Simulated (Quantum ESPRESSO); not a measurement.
# LiO: single point with PBE

The system is LiO.

```
CELL_PARAMETERS angstrom
2.53812 0.00000 0.00000
0.00000 2.53812 0.00000
0.00000 0.00000 2.53812
ATOMIC_POSITIONS crystal
O 0.99452 0.00908 0.99971
Li 0.48069 0.49336 0.50231
```

The cell comes from a database or a generator and needn't be the stable form of this composition.

The cell isn't the ideal one: atoms moved at random, drawn with an rms of 0.05 Å.

```json
{
 "Program": "Quantum ESPRESSO 7.5",
 "Task": "single point",
 "Functional": "PBE",
 "Potentials or basis": "SSSP 1.3 efficiency PBE",
 "Cutoff": "748 eV",
 "Density cutoff": "5987 eV",
 "k mesh": "10 × 10 × 10",
 "Occupations": "fermi-dirac, width 0.05 eV",
 "Spin": "no spin polarisation",
 "Mixing beta": "0.5",
 "Most SCF iterations": "120",
 "SCF threshold": "4e-10 Ry"
}
```

```yaml
Pressure: -4.4 GPa
Largest_force: 0.062 eV/Å
Band_gap_on_the_k_mesh: none (metal or under the smearing width)
```

Forces in eV/Å, atoms in the order of the input:
```
O   -0.041 -0.046  0.008
Li   0.041  0.046 -0.008
```

Stress tensor (GPa, compression positive):
```
-4.40  0.10 -0.02
 0.10 -4.42 -0.02
-0.02 -0.02 -4.34
```

Levels at points of the mesh, in eV from the Fermi level:
| k point | band 2 | band 3 | band 4 | band 5 | band 6 | band 7 |
| --- | --- | --- | --- | --- | --- | --- |
| (0.00, 0.00, 0.00) | -17.59 | -0.19 | -0.19 | -0.18 | 8.64 | 17.13 |
| (0.00, 0.00, -0.50) | -16.76 | -4.20 | 0.39 | 0.39 | 9.52 | 14.66 |
| (0.00, -0.50, -0.50) | -15.77 | -3.66 | -3.66 | 0.78 | 11.90 | 13.95 |
| (-0.50, -0.50, -0.50) | -14.96 | -2.30 | -2.30 | -2.30 | 9.74 | 9.75 |
| (-0.50, 0.00, 0.00) | -16.76 | -4.20 | 0.39 | 0.39 | 9.52 | 14.68 |
| (0.00, -0.50, 0.00) | -16.76 | -4.20 | 0.39 | 0.39 | 9.52 | 14.68 |
| (-0.50, 0.00, 0.50) | -15.77 | -3.66 | -3.66 | 0.78 | 11.91 | 13.95 |
| (-0.50, 0.50, 0.00) | -15.77 | -3.66 | -3.66 | 0.78 | 11.86 | 13.95 |

It took 28 s on 1 thread of Intel(R) Xeon(R) Platinum 8375C CPU @ 2.90GHz (Ice Lake), with other jobs on the host, peak memory 0.11 GiB.

Caveat: an odd number of electrons without spin polarisation forces a metal; a magnetic or distorted state may lie lower.
